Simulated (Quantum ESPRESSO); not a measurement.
CrSe2, a slab with vacuum:

```
Se Cr
1.0
     2.99617   -1.72889    0.00000
     2.99617    1.72889    0.00000
    -0.95370    0.00000   11.73764
Se Cr
2 1
Direct
  0.31327 0.31327 0.87295
  0.68673 0.68673 0.12705
  0.00000 0.00000 0.00000
```

```yaml
Program: Quantum ESPRESSO 7.5
Task: single point
Functional: PBE
Potentials_or_basis: SSSP 1.3 efficiency PBE
Cutoff: 748 eV
Density_cutoff: 5987 eV
k_mesh: 9 × 9 × 3
Occupations: fermi-dirac, width 0.05 eV
Spin: collinear spin, ferromagnetic start
Starting_moments: "[0.0, 0.0, 3.0] μB"
```

On this cell: largest force 0.012 eV/Å; net moment 2.19 μB per cell; site moments Se -0.16; Cr +2.41 μB; band gap on the k mesh none (metal or under the smearing width).

The same run follows on a disturbed copy (atoms moved at random, drawn with an rms of 0.05 Å):

```
CELL_PARAMETERS angstrom
2.99617 -1.72889 0.00000
2.99617 1.72889 0.00000
-0.95370 0.00000 11.73764
ATOMIC_POSITIONS crystal
Se 0.30541 0.32039 0.87176
Se 0.68085 0.69669 0.12448
Cr 0.00599 0.99906 0.00026
```

Problem. What changes?

Solution. The energy (extrapolated to zero smearing) moves by +2.4 meV/atom; largest force 0.284 eV/Å; net moment 2.19 μB per cell; site moments Se -0.16, -0.15; Cr +2.38 μB; band gap on the k mesh none (metal or under the smearing width).

Forces in eV/Å, atoms in the order of the input:
```
Se   0.046 -0.067  0.018
Se  -0.011 -0.104  0.207
Cr  -0.034  0.171 -0.225
```

Stress tensor (GPa, compression positive):
```
 0.07 -0.04 -0.11
-0.04  0.02 -0.07
-0.11 -0.07  0.35
```

Caveats: only a ferromagnetic start was run, and an antiferromagnetic order may lie lower in energy.

Of two timed runs behind this (PBE single point; inputs of 3 atoms), the shorter took 2.7 min of wall time and the longer 4.7 min, on 2 MPI ranks of Arm Neoverse V2. Launch command: `OMP_NUM_THREADS=1 mpirun -n 2 pw.x -nk 2 -in pw.in > pw.out`. The hosts were shared with other jobs.
